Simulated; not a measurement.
# TiPd: the effect of functional

Crystal: TiPd.

```xyz
2
Lattice="2.8334 0.0000 0.0000 0.0000 2.8334 0.0000 0.0000 0.0000 3.8914" Properties=species:S:1:pos:R:3 pbc="T T T"
Pd    1.4167    1.4167    1.9457
Ti    0.0000    0.0000    0.0000
```

The cell comes from a database or a generator and needn't be the stable form of this composition.

The cell isn't the ideal one: volume scaled by 1.02.

Alike in all runs:

```yaml
Program: an electronic-structure code
Task: single point
Potentials_or_basis: built-in PAW
k_mesh: 9 × 9 × 7
Occupations: fermi-dirac, width 0.05 eV
Spin: no spin polarisation
```

| functional | cutoff | pressure (GPa) |
| --- | --- | --- |
| LDA | 420 eV (not typed: the program's choice for these potentials) | -11.9 |
| PBEsol | 420 eV (not typed: the program's choice for these potentials) | -7.0 |
| r2SCAN | 500 eV (not typed: the program's choice for these potentials) | ? |

Problem. What does the run with functional r2SCAN give?

Solution. Pressure -3.4 GPa.

Caveats: the PAW data sets come from PBE, with cores solved anew for the run's functional, which leaves a small shift of forces and pressure.

Wall-clock times with 2 atoms in the input: LDA single point, 1.9 s; PBEsol single point, 2 s; r2SCAN single point, 4.8 s. They ran on one thread of Intel Xeon at 2.3 GHz. This isn't a like-for-like benchmark. The hosts were shared, so the times are rough. The program was a development build.
